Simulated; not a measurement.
# Molecular dynamics of LiCoO$_{2}$

Input file:

```yaml
accuracy: low
crystal:
  lattice:
    - [-2.84315, -1.641493, 4.730705]
    - [2.84315, -1.641493, 4.730705]
    - [0.0, 3.282987, 4.730705]
  atoms:
    - { symbol: Li, position: [0.0, 0.0, 0.0] }
    - { symbol: Co, position: [0.5, 0.5, 0.5], spin: 1.8 }
    - { symbol: O, position: [0.2397, 0.2397, 0.2397] }
    - { symbol: O, position: [0.7603, 0.7603, 0.7603] }
    - { symbol: Li, position: [0.5, 0.5, 0.0] }
    - { symbol: Co, position: [0.0, 0.0, 0.5], spin: 1.8 }
    - { symbol: O, position: [0.7397, 0.7397, 0.2397] }
    - { symbol: O, position: [0.2603, 0.2603, 0.7603] }
    - { symbol: Li, position: [0.5, 0.0, 0.5] }
    - { symbol: Co, position: [0.0, 0.5, 0.0], spin: 1.8 }
    - { symbol: O, position: [0.7397, 0.2397, 0.7397] }
    - { symbol: O, position: [0.2603, 0.7603, 0.2603] }
    - { symbol: Li, position: [0.0, 0.5, 0.5] }
    - { symbol: Co, position: [0.5, 0.0, 0.0], spin: 1.8 }
    - { symbol: O, position: [0.2397, 0.7397, 0.7397] }
    - { symbol: O, position: [0.7603, 0.2603, 0.2603] }
magnetization:
  spin_polarized: true
basis:
  ecutwfc: 420.0
kpoints:
  mp_grid: { grid: [2, 2, 2] }
hamiltonian:
  xc: pbe
scf:
  occupations: { method: fermi_dirac, width: 0.05 }
  lower_state_search: "off"
md:
  timestep: 1.5
  n_steps: 60
  ensemble: nvt_nose_hoover
  temperature: 500.0
  initial_velocities: maxwell_boltzmann
  seed: 501702
  nose_hoover: { tau: 50.0, chain_length: 3 }
```

Command:

```bash
$ dft run input.yaml --threads 1 --pin off --max-ram 3072MiB --backend cpu --events-out ev --progress --plain --runs-dir out
```

It starts from an unrelaxed structure (largest force component 0.27 eV/Å).

Output, in part (warnings, step lines):

```
WARN: the starting moments were not kept: the SCF closed with an absolute magnetisation of 2.2e-5 μB, where they sum to 7.2 μB in size (4 sites). That is at most 0.1 of that sum. Measured as dr2_m measures the in/out step, that magnetisation stands 1.0e-10 eV from none, at or under the …
md step     0: t =     0.00 fs  T =   500.0 K  F+E_penalty+E_count = -25866.79195143 eV  E_kin = 0.969450 eV  conserved = -25865.82250144 eV  (20 SCF iters)
md step     1: t =     1.50 fs  T =   495.1 K  F+E_penalty+E_count = -25866.78241384 eV  E_kin = 0.959930 eV  conserved = -25865.82248621 eV  (11 SCF iters)
md step     2: t =     3.00 fs  T =   477.5 K  F+E_penalty+E_count = -25866.74815751 eV  E_kin = 0.925811 eV  conserved = -25865.82237295 eV  (12 SCF iters)
md step     3: t =     4.50 fs  T =   448.2 K  F+E_penalty+E_count = -25866.69106702 eV  E_kin = 0.869029 eV  conserved = -25865.82216376 eV  (13 SCF iters)
md step     4: t =     6.00 fs  T =   409.0 K  F+E_penalty+E_count = -25866.61458140 eV  E_kin = 0.793092 eV  conserved = -25865.82186434 eV  (12 SCF iters)
md step     5: t =     7.50 fs  T =   362.5 K  F+E_penalty+E_count = -25866.52356407 eV  E_kin = 0.702921 eV  conserved = -25865.82148944 eV  (12 SCF iters)
md step     6: t =     9.00 fs  T =   311.8 K  F+E_penalty+E_count = -25866.42404134 eV  E_kin = 0.604559 eV  conserved = -25865.82106496 eV  (12 SCF iters)
md step     7: t =    10.50 fs  T =   260.3 K  F+E_penalty+E_count = -25866.32279264 eV  E_kin = 0.504751 eV  conserved = -25865.82062546 eV  (13 SCF iters)
[... lines left out ...]
md step    60: t =    90.00 fs  T =   289.6 K  F+E_penalty+E_count = -25865.95181784 eV  E_kin = 0.561412 eV  conserved = -25865.81996461 eV  (12 SCF iters)
```

The steps, from the saved trajectory:

```
time (fs)  T (K)  potential energy less start (eV)  conserved less start (meV/atom)
      0.0    500                             0.000                             0.00
      3.0    477                             0.044                             0.01
      6.0    409                             0.177                             0.04
      9.0    312                             0.368                             0.09
     12.0    212                             0.565                             0.14
     15.0    136                             0.716                             0.18
     18.0    102                             0.785                             0.19
     21.0    114                             0.765                             0.16
     24.0    160                             0.681                             0.12
     27.0    221                             0.575                             0.08
     30.0    275                             0.487                             0.05
     33.0    306                             0.448                             0.05
     36.0    309                             0.468                             0.06
     39.0    286                             0.537                             0.09
     42.0    249                             0.631                             0.13
     45.0    215                             0.718                             0.16
     48.0    200                             0.765                             0.18
     51.0    215                             0.753                             0.18
     54.0    260                             0.684                             0.16
     57.0    327                             0.577                             0.13
     60.0    397                             0.464                             0.11
     63.0    455                             0.376                             0.09
     66.0    491                             0.333                             0.09
     69.0    498                             0.340                             0.09
     72.0    481                             0.394                             0.10
     75.0    442                             0.485                             0.12
     78.0    392                             0.596                             0.14
     81.0    342                             0.706                             0.17
     84.0    304                             0.790                             0.18
     87.0    287                             0.834                             0.18
     90.0    290                             0.840                             0.16
```

All steps were run. The conserved energy stayed within 0.19 meV per atom of its start (net change 0.16 meV per atom), so the integration is sound. The mean temperature of the second half is 29 % below the set value. A run of 0.09 ps of so small a system gives no equilibrium averages. No Hubbard correction was used and the magnetic state wasn't searched. Limits of this set-up: coarse k mesh, low accuracy level.

Mean squared displacements from the first frame to the last, about the centre of mass: Li 0.04 Å², Co 0.01 Å², O 0.01 Å².

Last frame:

```xyz
16
Lattice="-2.8432 -1.6415 4.7307 2.8432 -1.6415 4.7307 0.0000 3.2830 4.7307" Properties=species:S:1:pos:R:3
Li 0.039 0.123 -0.082
Co 0.009 -0.007 7.107
O -0.068 0.012 3.397
O -0.041 0.059 10.843
Li 0.086 -1.567 4.831
Co 0.007 1.638 2.401
O -0.031 -1.734 8.070
O 0.033 1.640 6.008
Li -1.323 0.754 4.750
Co 1.355 -0.929 2.408
O -1.419 0.876 8.065
O 1.469 -0.690 6.064
Li 1.513 1.074 4.887
Co -1.415 -0.795 2.248
O 1.401 0.768 8.196
O -1.318 -0.754 6.147
```

Time of the run: 8.8 min on 1 thread of Intel(R) Xeon(R) Platinum 8488C (Sapphire Rapids) (shared host), peak memory 0.57 GiB.
